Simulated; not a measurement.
The system is GdBi.

```
Bi Gd
1.0
     0.00000    3.19415    3.19415
     3.19415    0.00000    3.19415
     3.19415    3.19415    0.00000
Bi Gd
1 1
Direct
  0.50000 0.50000 0.50000
  0.00000 0.00000 0.00000
```

The cell is a database's computed one.

Base run:

* Program: an electronic-structure code
* Functional: PBE
* Potentials or basis: built-in PAW
* Cutoff: 420 eV (not typed: the program's choice for these potentials)
* k mesh: 7 × 7 × 7
* Occupations: fermi-dirac, width 0.05 eV
* Spin: collinear spin, random start
* Starting moments: [0.0, 0.21] μB

Its results: band gap on the k mesh none (metal or under the smearing width); pressure 0.4 GPa.

**Question.** The run is repeated on the same cell with these changes: spin from collinear spin, random start to no spin polarisation. What comes out?

**Answer.** Band gap on the k mesh none (metal or under the smearing width); pressure 1.0 GPa.

Caveats: spin-orbit coupling is left out, which moves the levels of the heavy elements; without U or exact exchange the f levels are misplaced, which can close gaps and shift moments and volumes.

Timing: of two timed runs behind this (PBE single point; inputs of 2 atoms), the shorter took 2.3 s of wall time and the longer 4.7 s, on 2 threads of Intel Xeon 6975P-C (Granite Rapids). The hosts were shared with other jobs. The program was a development build.
